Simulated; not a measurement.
Runs of the program on Bi2Pd (Urvantsevite). The structure is tetragonal, space group I4/mmm (No. 139). The conventional cell has a = 3.362 Å, b = 3.362 Å, c = 12.983 Å, α = 90.00°, β = 90.00°, γ = 90.00°. Bi (site symmetry 4mm) has 4 Pd at 2.97 Å and 4 Bi at 3.36 Å as nearest neighbours. Pd (site symmetry 4/mmm) has 8 Bi at 2.97 Å and 4 Pd at 3.36 Å as nearest neighbours.

```tsv
task	spin	cell	points for each segment of the path	target pressure (GPa)	gap on the mesh (eV)	pressure (GPa)	largest force (eV/Å)
band structure	SOC, no magnetisation	as given	14	-	none	2.1	0.23
relaxation of cell and atoms	off	relaxed to 2 GPa	-	2	none	2.0	0.01
relaxation of cell and atoms	off	relaxed to 5 GPa	-	5	none	5.0	-
relaxation of cell and atoms	off	relaxed to 10 GPa	-	10	none	10.0	-
relaxation of cell and atoms	off	relaxed to 20 GPa	-	20	none	20.0	-
relaxation of cell and atoms	off	relaxed to 30 GPa	-	30	none	30.0	-
relaxation of cell and atoms	off	relaxed	-	0	none	0.0	-
band structure	off	as given	14	-	none	(a)	0.13
```

Alike in all rows: level r2SCAN; potentials or basis built-in PAW; k mesh 11 × 11 × 11; cutoff (eV) 500; smearing fermi-dirac 0.05 eV.

Q: Estimate the missing entries.

A: (a) 1.3.

Caveats: the PAW data sets come from PBE, with cores solved anew for the run's functional, which leaves a small shift of forces and pressure; spin-orbit coupling is left out, which moves the levels of the heavy elements (some runs); the plane-wave basis is chosen anew once the cell has moved, so the energies of steps on either side of that aren't comparable (some runs).

A k mesh can miss the band edges, and rows without SOC leave out spin-orbit coupling on Bi, Pd.

A gap of «none» marks a metal or a gap under the smearing width.

Wall-clock times with 3 atoms in the input: r2SCAN band structure, 11 s; r2SCAN cell relaxation (6 runs), 30 to 55 s each; r2SCAN band structure with spin-orbit coupling, 76 s. They ran on 2 threads of AMD EPYC 9R45 (Zen 5). Launch command: `dft run input.yaml --threads 2 --pin off --max-ram 5632MiB --backend cpu --events-out ev --progress --plain --runs-dir out`. The times give a sense of scale, and aren't a controlled comparison. The hosts were shared with other jobs. The program was a development build.
